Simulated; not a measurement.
Single points with PBEsol, PAW, spin-restricted, at the geometries given.

**Question.** Rank them by pressure, from most stretched to most compressed.
A.
MgTl (420 eV, 9×9×9 mesh on the cell that ran, as a rule the primitive one, fermi-dirac 0.0543 eV)
```cif
data_structure
_symmetry_space_group_name_H-M 'P4/mmm'
_symmetry_Int_Tables_number 123
_cell_length_a 3.5954
_cell_length_b 3.5954
_cell_length_c 3.6535
_cell_angle_alpha 90.000
_cell_angle_beta 90.000
_cell_angle_gamma 90.000
_cell_volume 47.23
loop_
_atom_site_label
_atom_site_type_symbol
_atom_site_symmetry_multiplicity
_atom_site_Wyckoff_symbol
_atom_site_fract_x
_atom_site_fract_y
_atom_site_fract_z
_atom_site_occupancy
Mg1 Mg 1 a 0.00000 0.00000 0.00000 1
Tl1 Tl 1 d 0.50000 0.50000 0.50000 1
```
B.
Sn (420 eV, 9×9×9 mesh on the cell that ran, as a rule the primitive one, fermi-dirac 0.1 eV)
```
Sn
1.0
     0.00000    3.22766    3.22766
     3.22766    0.00000    3.22766
     3.22766    3.22766    0.00000
Sn
2
Direct
  0.00000 0.00000 0.00000
  0.25000 0.25000 0.25000
```
C.
TlInSe2 (420 eV, 5×5×5 mesh on the cell that ran, as a rule the primitive one, fermi-dirac 0.1 eV)
```cif
data_structure
_symmetry_space_group_name_H-M 'I4/mcm'
_symmetry_Int_Tables_number 140
_cell_length_a 8.1619
_cell_length_b 8.1619
_cell_length_c 6.9207
_cell_angle_alpha 90.000
_cell_angle_beta 90.000
_cell_angle_gamma 90.000
_cell_volume 461.04
loop_
_atom_site_label
_atom_site_type_symbol
_atom_site_symmetry_multiplicity
_atom_site_Wyckoff_symbol
_atom_site_fract_x
_atom_site_fract_y
_atom_site_fract_z
_atom_site_occupancy
In1 In 4 b 0.00000 0.50000 0.25000 1
Tl1 Tl 4 a 0.00000 0.00000 0.25000 1
Se1 Se 8 h 0.17140 0.67140 0.00000 1
```

**Answer.** C (-1.4 GPa), A (0.0 GPa), B (1.8 GPa).

Origins: MgTl, a known structure type with other elements, at an estimated volume; TlInSe2, a database entry at a rescaled volume; Sn, a database entry at a rescaled volume.

Run times: 3 timed runs behind this (inputs of 2 to 8 atoms) took 8.5 to 90 s of wall time each, on one thread (processor not recorded). The program was a development build.
